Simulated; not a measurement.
# CrSe2 (P-3m1): band structure with BLYP

Aim: the band structure of CrSe2 with BLYP.

Program: an electronic-structure code. These are calculated values, not measurements. Logs are shortened: lines on timing, memory, paths and dates and some standing lists are left out, and cuts for length are marked.

## Step 1: The crystal as given

The structure is trigonal, space group P-3m1 (No. 164). The conventional cell has a = 3.528 Å, b = 3.528 Å, c = 5.773 Å, α = 90.00°, β = 90.00°, γ = 120.00°. Around Se (site symmetry 3m) lie 3 Cr at 2.49 Å. Cr (site symmetry -3m) is surrounded by 6 Se at 2.49 Å.

The cell comes from a database or a generator and needn't be the stable form of this composition.

## Step 2: Band structure, BLYP, collinear spin, ferromagnetic start

Contents of input.yaml:

```yaml
crystal:
  lattice:
    - [3.5280658036, 0.0, 0.0]
    - [-1.7640329018, 3.0553946121, 0.0]
    - [0.0, 0.0, 5.7730268628]
  atoms:
    - { symbol: Se, position: [0.3333333333, 0.6666666667, 0.24714899] }
    - { symbol: Se, position: [0.6666666667, 0.3333333333, 0.75285101] }
    - { symbol: Cr, position: [0.0, 0.0, 0.0], spin: 3.0 }
hamiltonian:
  xc: blyp
  pseudopotentials: { kind: paw }
magnetization:
  spin_polarized: true
kpoints:
  mp_grid: { grid: [9, 9, 5] }
  band_path:
    path:
      - [[0.0, 0.0, 0.0], [0.5, 0.0, 0.0], [0.3333333333, 0.3333333333, 0.0], [0.0, 0.0, 0.0], [0.0, 0.0, 0.5], [0.5, 0.0, 0.5], [0.3333333333, 0.3333333333, 0.5], [0.0, 0.0, 0.5]]
      - [[0.5, 0.0, 0.5], [0.5, 0.0, 0.0]]
      - [[0.3333333333, 0.3333333333, 0.0], [0.3333333333, 0.3333333333, 0.5]]
    npoints: 14
scf:
  occupations: { method: fermi_dirac, width: 0.05 }
  n_extra_bands: 7
output:
  forces: true
  stress: true
  eigenvalues: true
  fatbands: true
  write_density: true
  write_potential: true
  elf: true
  volumetric_format: npy
```

Potentials or basis: built-in PAW.

Started as:

```console
$ dft run input.yaml --threads 2 --pin off --max-ram 5632MiB --backend cpu --events-out ev --progress --plain --runs-dir out
```

Log:

```text
Warning: RAYON_NUM_THREADS=2 ignored (pool sized by the plan → 2); use --threads N
scf.n_extra_bands = 7 over 23 filled bands (N_el = 46.0): the run solves 30 bands
Engine: dft, x86_64-unknown-linux-gnu
Pseudopotentials: kind: paw
Pseudopotential: Se, paw, valence charge 16, recommended cutoff 420 eV (normal), Se.paw
Pseudopotential: Cr, paw, valence charge 14, recommended cutoff 420 eV (normal), Cr.paw
Functional definition: BLYP
  parameter beta = 0.0042
  parameter a = 0.04918
  parameter b = 0.132
  parameter c = 0.2533
  parameter d = 0.349
  exchange = b88_x(beta = beta)
  correlation = lyp_c(a = a, b = b, c = c, d = d)
Crystal: 3 atoms, lattice volume = 62.231 Å³
Basis set: ecut = 420 eV, 1213 PW (Γ), exchange–correlation on 48×48×80 points (8 copies of the dense FFT grid, shifted against one another)
Bands: 30, of which v1, the nominal top of the filled ones, is band 23 counted from 1 (22 counted from 0)
Symmetry: 12 space group operations
Space group: P-3m1 (ITA 164), of the structure as read, at distance tolerance 4.0e-5 Å
Magnetic group: BNS 164.85 (UNI 1315), of the structure as read, at distance tolerance 4.0e-5 Å
k-points: 50 of 405
Non-local potential: Se, projectors of the file, l = 0: 2, l = 1: 2, l = 2: 3, l = 3: 1
Non-local potential: Cr, projectors of the file, l = 0: 3, l = 1: 2, l = 2: 3, l = 3: 1
PAW form: soft (Blöchl's): semilocal exchange-correlation on the pseudo side does not see the compensation charge
PAW frozen core: Se, regenerated for the run's functional, and the local potential with it (the file was generated under x = pbe(κ = 0.804, μ = 0.2195149727645171), c = pbe(β = 0.06672455060314922))
PAW frozen core: Cr, regenerated for the run's functional, and the local potential with it (the file was generated under x = pbe(κ = 0.804, μ = 0.2195149727645171), c = pbe(β = 0.06672455060314922))
PAW one-centre angular grid: Se, 590 points (default); XC on 64 Gauss nodes
PAW one-centre angular grid: Cr, 590 points (default); XC on 64 Gauss nodes
Initial density: superposition of atomic densities (chi_scale 0.1, normalization cell, long waves kept (reshape's long-wave potential 0.06 eV rms))
Starting moments: Σ|m| = 3 μB on 1 of 3 sites
Initial wavefunctions: pseudopotential atomic-orbital guess
Functional: x = b88, c = lyp
SCF iter   1: F=—  HF=-14346.947751 eV  |F-HF|=—  |Δ(HF+E_count)|=         —  Δρ=2.59e-2 (↑2.59e-2 ↓2.46e-2)  dr2=1.76e0  dr2_m=1.24e-1  M=2.199 μB ∫|m|=2.774 μB  β_m=0.30  ethr=3.10e-3  ⟨swp⟩=5.6  Hψ=11064  notcnv=0
Mixer restart at iter 1: flushing history
preconditioner: auto → Kerker (q_TF=auto, 2.594 Å⁻¹)  [metal: Δε(μ)=0.036 eV  Ē_g=9.239 eV  σ=0.050 eV  W_gap=0.18  n_scr=22 (ndim 8)  ℏωp=20.0 eV  f_vac=0.020  D(μ)=2.02/eV (n_scr^D=22)]
spin=Collinear: Kerker preconditioning applied to the charge; magnetization (m = ρ↑ − ρ↓) channel mixes plain (no charge-response kernel on spin).
SCF iter   2: F=—  HF=-14346.655095 eV  |F-HF|=—  |Δ(HF+E_count)|=   2.93e-1  Δρ=1.91e-2 (↑1.74e-2 ↓1.91e-2)  dr2=1.21e0  dr2_m=6.16e-2  M=2.233 μB ∫|m|=2.879 μB  β_m=0.65  ethr=3.10e-3  ⟨swp⟩=2.0  Hψ=4273  notcnv=0  defer=186
SCF iter   3: F=—  HF=-14346.322691 eV  |F-HF|=—  |Δ(HF+E_count)|=   3.32e-1  Δρ=8.62e-3 (↑8.62e-3 ↓6.26e-3)  dr2=2.06e-1  dr2_m=3.70e-3  M=2.174 μB ∫|m|=2.995 μB  β_m=0.61  ethr=2.64e-3  ⟨swp⟩=2.0  Hψ=4046  notcnv=0  defer=186
SCF iter   4: F=—  HF=-14346.291499 eV  |F-HF|=—  |Δ(HF+E_count)|=         —  Δρ=2.53e-3 (↑2.53e-3 ↓2.32e-3)  dr2=3.08e-2  dr2_m=9.03e-4  M=2.189 μB ∫|m|=3.078 μB  β_m=0.61  ethr=4.48e-4  ⟨swp⟩=2.0  Hψ=4718  notcnv=0  defer=186
Mixer restart at iter 4: flushing history
SCF iter   5: F=—  HF=-14346.290249 eV  |F-HF|=—  |Δ(HF+E_count)|=   1.25e-3  Δρ=1.70e-3 (↑1.70e-3 ↓1.54e-3)  dr2=1.71e-2  dr2_m=1.61e-4  M=2.183 μB ∫|m|=3.070 μB  β_m=0.81  ethr=6.70e-5  ⟨swp⟩=1.0  Hψ=3148  notcnv=0  defer=186
SCF iter   6: F=—  HF=-14346.289855 eV  |F-HF|=—  |Δ(HF+E_count)|=   3.93e-4  Δρ=1.90e-3 (↑1.90e-3 ↓5.48e-4)  dr2=5.08e-3  dr2_m=4.20e-4  M=2.188 μB ∫|m|=3.079 μB  β_m=0.68  ethr=3.73e-5  ⟨swp⟩=2.0  Hψ=4445  notcnv=0  defer=186
SCF iter   7: F=—  HF=-14346.289200 eV  |F-HF|=—  |Δ(HF+E_count)|=   6.55e-4  Δρ=3.48e-4 (↑3.18e-4 ↓3.48e-4)  dr2=6.31e-4  dr2_m=2.36e-5  M=2.181 μB ∫|m|=3.071 μB  β_m=0.84  ethr=1.10e-5  ⟨swp⟩=2.5  Hψ=4292  notcnv=0  defer=186
SCF iter   8: F=—  HF=-14346.289240 eV  |F-HF|=—  |Δ(HF+E_count)|=   4.01e-5  Δρ=3.03e-4 (↑3.03e-4 ↓1.17e-4)  dr2=1.68e-4  dr2_m=7.24e-6  M=2.183 μB ∫|m|=3.074 μB  β_m=0.90  ethr=1.37e-6  ⟨swp⟩=2.0  Hψ=3697  notcnv=0  defer=186
SCF iter   9: F=—  HF=-14346.289222 eV  |F-HF|=—  |Δ(HF+E_count)|=   1.89e-5  Δρ=1.08e-4 (↑1.08e-4 ↓4.31e-5)  dr2=6.48e-6  dr2_m=1.68e-6  M=2.181 μB ∫|m|=3.071 μB  β_m=0.88  ethr=3.66e-7  ⟨swp⟩=2.3  Hψ=4117  notcnv=0  defer=186
SCF iter  10: F=—  HF=-14346.289217 eV  |F-HF|=—  |Δ(HF+E_count)|=   4.15e-6  Δρ=1.03e-4 (↑1.03e-4 ↓3.37e-5)  dr2=1.27e-5  dr2_m=8.49e-7  M=2.181 μB ∫|m|=3.071 μB  β_m=0.88  ethr=1.41e-8  ⟨swp⟩=2.0  Hψ=5204  notcnv=0  defer=186
SCF iter  11: F=—  HF=-14346.289219 eV  |F-HF|=—  |Δ(HF+E_count)|=   1.88e-6  Δρ=4.29e-5 (↑4.29e-5 ↓1.72e-5)  dr2=3.21e-6  dr2_m=1.21e-7  M=2.181 μB ∫|m|=3.071 μB  β_m=0.94  ethr=1.41e-8  ⟨swp⟩=3.0  Hψ=5310  notcnv=0  defer=186
SCF iter  12: F=—  HF=-14346.289219 eV  |F-HF|=—  |Δ(HF+E_count)|=   1.27e-7  Δρ=1.63e-5 (↑1.63e-5 ↓6.57e-6)  dr2=3.35e-7  dr2_m=2.05e-8  M=2.181 μB ∫|m|=3.072 μB  β_m=0.97  ethr=6.97e-9  ⟨swp⟩=2.0  Hψ=3693  notcnv=0  defer=186
SCF iter  13: F=—  HF=-14346.289220 eV  |F-HF|=—  |Δ(HF+E_count)|=   1.34e-7  Δρ=3.21e-6 (↑3.21e-6 ↓1.77e-6)  dr2=2.02e-8  dr2_m=6.80e-10  M=2.181 μB ∫|m|=3.072 μB  β_m=0.98  ethr=7.29e-10  ⟨swp⟩=2.0  Hψ=3641  notcnv=0  defer=186
SCF iter  14: F=-14346.289220 eV  HF=-14346.289220 eV  |F-HF|=5.31e-10  |Δ(HF+E_count)|=   5.69e-9  Δρ=5.65e-7 (↑5.65e-7 ↓4.51e-7)  dr2=1.09e-9  dr2_m=8.77e-12  M=2.181 μB ∫|m|=3.072 μB  ethr=4.39e-11  ⟨swp⟩=10.7  Hψ=17710  notcnv=0
SCF 1 converged in 14 iterations: F = -14346.289220 eV  dr2 = 1.09e-9
NSCF: frozen V_eff on 129 k-points
SCF converged after 14 iterations
Magnetization: 2.1811 μB (24.0906 up, 21.9094 down)
Absolute magnetization: 3.0507 μB (∫|ρ↑−ρ↓|, with the PAW one-centre terms)
Spin contamination: 0.2380 ħ² per cell (⟨S²⟩ above its minimum at these occupations)
Per-site moments (μB) at R_I (Å): [(-0.1571025145950044, 1.025859768643808), (-0.1571025145950044, 1.0258597686438078), (2.377895892933074, 1.0258597686438078)]
Free energy (F): -14346.289220 eV
Harris-Foulkes:  -14346.289220 eV  (|F-HF|=5.31e-10)
Internal energy: -14346.273350 eV  (E = F + TS)
E sigma→0 (E₀):  -14346.281285 eV
Entropy (-TS):   -0.015869 eV (-5.290 meV/atom)
Fermi energy:    10.034163 eV
--- Per-component energies (eV) ---
  E_band       = -964.508657
  E_kinetic    = 581.215661
  E_local      = -6645.149499  (includes V_loc(G=0)·N_el)
  E_nonlocal   = -1116.101746
  E_hartree    = 3192.385109
  E_xc         = -343.654747
  E_vxc        = -366.824217  (∫ρ·V_xc dr)
  E_paw        = -5053.887166  (= ΣΔE_a)
  E_vpaw       = 197.581058  (= ΣTr[D̂ρ^β])
  E_aug_tail   = -0.000870  (compensation charges beyond the density's cutoff)
  E_ewald      = -4961.617592
  E_core_change = 0.537501  (= ΣΔE_core)
  E_smearing   = -0.015869  (= −TS)
  E_closure    = 0.000000  (closes the sum)
  Σ components = -14346.289220   (vs F -14346.289220, Δ=0.00e0)
--- Forces (eV/Å), atoms counted from 1 ---
  atom   1  Se     0.00000000    -0.00000000     0.31109085
  atom   2  Se    -0.00000000     0.00000000    -0.31109085
  atom   3  Cr     0.00000000     0.00000000     0.00000000
  max |Σ_I F_I| component: 2.31e-18 eV/Å
--- Stress (GPa, compression-positive) ---
        5.195441       0.000000       0.000000
        0.000000       5.195441      -0.000000
        0.000000       0.000000       5.265431
  P = ⅓ Tr σ = 5.2188 GPa (52.188 kbar)
--- Band table (eV; the first three rows and the last of 100) ---
  k-point 0 ↑: bands = ["-62.3505", "-37.2092", "-37.2092", "-37.2074", "-37.2074", "-37.1934", "-37.1934", "-37.1928", "-37.1928", "-37.1853", "-37.1850", "-33.7725", "-33.7725", "-33.7662", "-3.9417", "-2.2735", "4.7858", "7.2343", "7.2343", "8.9257", "8.9257", "9.2935", "10.7490", "10.7490", "10.8622", "12.7715", "12.7715", "16.0794", "16.4059", "19.3976"]
  k-point 1 ↑: bands = ["-62.3505", "-37.2093", "-37.2093", "-37.2074", "-37.2074", "-37.1934", "-37.1934", "-37.1928", "-37.1928", "-37.1853", "-37.1850", "-33.7725", "-33.7725", "-33.7662", "-3.8446", "-2.4508", "5.1770", "7.2474", "7.2474", "8.9225", "8.9225", "9.0834", "10.3805", "10.6671", "10.6671", "12.8831", "12.8831", "16.2117", "17.0435", "19.3112"]
  k-point 2 ↑: bands = ["-62.3505", "-37.2094", "-37.2094", "-37.2073", "-37.2073", "-37.1932", "-37.1932", "-37.1930", "-37.1930", "-37.1853", "-37.1851", "-33.7725", "-33.7725", "-33.7662", "-3.6180", "-2.7986", "6.0678", "7.2691", "7.2691", "8.2477", "8.9175", "8.9175", "9.9598", "10.5462", "10.5462", "13.0545", "13.0545", "16.4917", "17.8571", "19.1746"]
  k-point 49 ↓: bands = ["-59.7816", "-37.2391", "-37.2383", "-37.2383", "-37.2380", "-37.2220", "-37.2220", "-37.2216", "-37.2212", "-37.2110", "-37.2110", "-31.2901", "-31.2901", "-31.2768", "-2.2272", "-2.2272", "5.9295", "5.9295", "6.1451", "7.1472", "8.3415", "8.3415", "11.7200", "11.9912", "11.9912", "13.3236", "13.3236", "17.9367", "17.9367", "18.0486"]
```

Wall time 6.3 s (2 threads of AMD EPYC 9R45 (Zen 5), shared host); peak memory 0.53 GiB.

What came out:

```
Free energy            : -14346.2892 eV
Pressure               : 5.2 GPa
Largest force          : 0.311 eV/Å
Band gap on the k mesh : none (metal or under the smearing width)
Net moment             : 2.18 μB per cell
Absolute moment        : 3.05 μB per cell
Site moments           : Se -0.16; Cr +2.38 μB
```

Forces in eV/Å, atoms in the order of the input:
```
Se   0.000  0.000  0.311
Se   0.000  0.000 -0.311
Cr   0.000  0.000  0.000
```

Levels at the corners of the path, in eV from the Fermi level:
Spin up:
| point | band 21 | band 22 | band 23 | band 24 | band 25 | band 26 | band 27 | band 28 | band 29 | band 30 |
| --- | --- | --- | --- | --- | --- | --- | --- | --- | --- | --- |
| Γ | -1.11 | -0.74 | 0.71 | 0.71 | 0.83 | 2.74 | 2.74 | 6.05 | 6.37 | 9.36 |
| M | -2.45 | -1.38 | -0.94 | -0.65 | -0.33 | 2.11 | 2.88 | 6.36 | 6.85 | 7.63 |
| K | -2.53 | -2.17 | -0.83 | -0.04 | -0.04 | 1.50 | 1.50 | 5.72 | 10.17 | 10.17 |
| Γ | -1.11 | -0.74 | 0.71 | 0.71 | 0.83 | 2.74 | 2.74 | 6.05 | 6.37 | 9.36 |
| A | -1.12 | -1.12 | -0.11 | 0.49 | 0.49 | 3.05 | 3.05 | 6.52 | 7.91 | 9.12 |
| L | -1.21 | -1.00 | -0.85 | -0.65 | -0.39 | 2.31 | 2.71 | 5.93 | 5.98 | 7.38 |
| H | -2.07 | -2.07 | -0.82 | -0.37 | -0.37 | 2.52 | 2.52 | 7.44 | 7.44 | 8.59 |
| A | -1.12 | -1.12 | -0.11 | 0.49 | 0.49 | 3.05 | 3.05 | 6.52 | 7.91 | 9.12 |
| L | -1.21 | -1.00 | -0.85 | -0.65 | -0.39 | 2.31 | 2.71 | 5.93 | 5.98 | 7.38 |
| M | -2.45 | -1.38 | -0.94 | -0.65 | -0.33 | 2.11 | 2.88 | 6.36 | 6.85 | 7.63 |
| K | -2.53 | -2.17 | -0.83 | -0.04 | -0.04 | 1.50 | 1.50 | 5.72 | 10.17 | 10.17 |
| H | -2.07 | -2.07 | -0.82 | -0.37 | -0.37 | 2.52 | 2.52 | 7.44 | 7.44 | 8.59 |
Spin down:
```
point  band 18  band 19  band 20  band 21  band 22  band 23  band 24  band 25  band 26  band 27
    Γ    -2.15    -2.15     0.52     0.52     0.65     1.14     1.14     1.55     3.48     3.48
    M    -3.62    -2.54    -2.27    -2.02    -1.49     0.90     1.89     2.17     3.20     3.71
    K    -3.67    -3.67    -2.27    -2.27    -2.22     1.66     2.14     2.14     2.64     2.64
    Γ    -2.15    -2.15     0.52     0.52     0.65     1.14     1.14     1.55     3.48     3.48
    A    -2.18    -2.09    -2.09     0.30     0.30     1.13     1.13     1.94     3.78     3.78
    L    -4.47    -2.25    -2.20    -1.10    -0.94     0.77     1.87     2.15     3.21     3.77
    H    -4.14    -3.82    -2.99    -1.64    -1.64     1.69     1.94     1.94     3.37     3.37
    A    -2.18    -2.09    -2.09     0.30     0.30     1.13     1.13     1.94     3.78     3.78
    L    -4.47    -2.25    -2.20    -1.10    -0.94     0.77     1.87     2.15     3.21     3.77
    M    -3.62    -2.54    -2.27    -2.02    -1.49     0.90     1.89     2.17     3.20     3.71
    K    -3.67    -3.67    -2.27    -2.27    -2.22     1.66     2.14     2.14     2.64     2.64
    H    -4.14    -3.82    -2.99    -1.64    -1.64     1.69     1.94     1.94     3.37     3.37
```

Caveat: this functional lacks dispersion, which binds the layers, so the pressure and a relaxed spacing across them are unreliable; a cell with one magnetic atom can't hold antiferromagnetic order, which such compounds often take; the PAW data sets come from PBE, with cores solved anew for the run's functional, which leaves a small shift of forces and pressure.
